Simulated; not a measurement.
Crystal: K2S.

```
K S
1.0
     0.00000    3.70694    3.70694
     3.70694    0.00000    3.70694
     3.70694    3.70694    0.00000
K S
2 1
Direct
  0.25000 0.25000 0.25000
  0.75000 0.75000 0.75000
  0.00000 0.00000 0.00000
```

The cell is a database's computed one.

Base run:

```yaml
Program: an electronic-structure code
Functional: r2SCAN
Potentials_or_basis: built-in PAW
Cutoff: "500 eV (not typed: the program's choice for these potentials)"
k_mesh: 6 × 6 × 6
Occupations: fermi-dirac, width 0.05 eV
Spin: no spin polarisation
```

Its results: band gap on the k mesh 2.75 eV, indirect (least direct gap 2.94 eV); pressure -0.1 GPa.

Question: The run is repeated on the same cell with these changes: functional from r2SCAN to PBEsol; cutoff from 500 eV (not typed: the program's choice for these potentials) to 420 eV (not typed: the program's choice for these potentials). What comes out?

Answer: Band gap on the k mesh 2.27 eV, indirect (least direct gap 2.47 eV); pressure -0.6 GPa.

r2SCAN gives the wider gap, since meta-GGAs in the generalised Kohn-Sham scheme recover part of the derivative discontinuity.

Caveats: the PAW data sets come from PBE, with cores solved anew for the run's functional, which leaves a small shift of forces and pressure.

Wall time of the runs with 3 atoms in the input: PBEsol band structure, 2.4 s; r2SCAN band structure, 5 s. They ran on 2 threads of Intel Xeon Platinum 8488C (Sapphire Rapids). This isn't a like-for-like benchmark. The hosts were shared with other jobs. The program was a development build.
